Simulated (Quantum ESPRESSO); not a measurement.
# CaHCl under changes of volume

One of the cells (16.958 Å³/atom); the others are scaled copies at fixed shape and fractional positions:

```
Ca Cl H
1.0
     3.85100    0.00000    0.00000
     0.00000    3.85100    0.00000
     0.00000    0.00000    6.86100
Ca Cl H
2 2 2
Direct
  0.50000 0.00000 0.85400
  0.00000 0.50000 0.14600
  0.50000 0.00000 0.30500
  0.00000 0.50000 0.69500
  0.50000 0.50000 0.00000
  0.00000 0.00000 0.00000
```

* Program: Quantum ESPRESSO 7.5
* Functional: PBE
* Potentials or basis: SSSP 1.3 efficiency PBE
* Cutoff: 816 eV
* Density cutoff: 6531 eV
* k mesh: 7 × 7 × 4
* Occupations: fermi-dirac, width 0.05 eV
* Spin: no spin polarisation

```csv
volume (Å³/atom),energy over the lowest point (meV/atom),pressure (GPa),gap on the mesh (eV)
15.941,52.50,7.7,4.22
16.280,37.69,6.3,4.26
16.619,25.61,5.1,4.31
16.958,?,?,?
17.298,8.68,3.0,4.38
17.637,3.40,2.0,4.41
17.976,0.00,1.2,4.43
```

Task: What does the run at 16.958 Å³/atom give?

Result: Energy over the lowest point 16.01 meV/atom; pressure 4.0 GPa; gap on the mesh 4.34 eV.

Worked out: A Birch-Murnaghan fit of order 3 (a polynomial in V^(-2/3)) to the other rows has no minimum within the range. It gives 16.02 meV/atom at 16.958 Å³/atom, against the run's 16.01, and -dE/dV = 4.0 GPa, against 4.0. A parabola through the other rows of the gap, of slope 1.77 eV per unit of ln V (its deformation potential) there, gives 4.35 eV, against the run's 4.34.

Energies are extrapolated to zero smearing.

Caveats: an odd mesh through Γ misses points on the zone boundary, where band edges often lie.

Cost: 7 timed runs behind this (PBE single point; inputs of 6 atoms) took 24 to 35 s of wall time each (median 29 s), on 2 MPI ranks of Intel Xeon 6975P-C (Granite Rapids). Launch command: `OMP_NUM_THREADS=1 mpirun -n 2 pw.x -nk 2 -in pw.in > pw.out`. The hosts were shared, so the times are rough.
